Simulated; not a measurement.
A crystal relaxed with r2SCAN+rVV10 has space group R-3m:H (No. 166) and a = 4.441 Å, c = 23.344 Å.

```csv
atom,site,x,y,z
Xx,3a,0.0000,0.0000,0.0000
Sb,3b,0.6667,0.3333,0.8333
Te,6c,0.3333,0.6667,0.9070
```

r2SCAN gives a direct gap of 0.21 eV at Γ. The HSE06 gap is direct at Γ: 0.30 eV. With PBE the gap is 0.06 eV and direct, at Γ. (With 0.02 eV of smearing so small a gap leaves both edges partly filled, and it could close between the points sampled.) Meshes: r2SCAN 6×6×6, HSE06 4×4×4, PBE 6×6×6.

Q: Which element is Xx?
A. B
B. Tl
C. Ga
D. Al

A: B. Xx is Tl: TlSbTe₂ (R-3m) from a database of computed structures. Tl is surrounded by 6 Te at 3.36 Å; Sb is surrounded by 6 Te at 3.09 Å; Te is surrounded by 3 Sb at 3.09 Å and 3 Tl at 3.36 Å.

The values are computed, spin-unpolarised, and not measurements.

Spin-orbit coupling is left out; in compounds of Pb, Bi, Tl or Hg it can lower a gap by up to about 1 eV, split its edges or invert the bands.

Run times: 6 timed runs behind this (inputs of 4 atoms) took 5.2 to 67 s of wall time each (median 13 s), on 2 threads of AMD EPYC 7R13 (Zen 3), plus one NVIDIA H100 GPU for one of the runs. The hosts were shared, so the times are rough. The program was a development build.
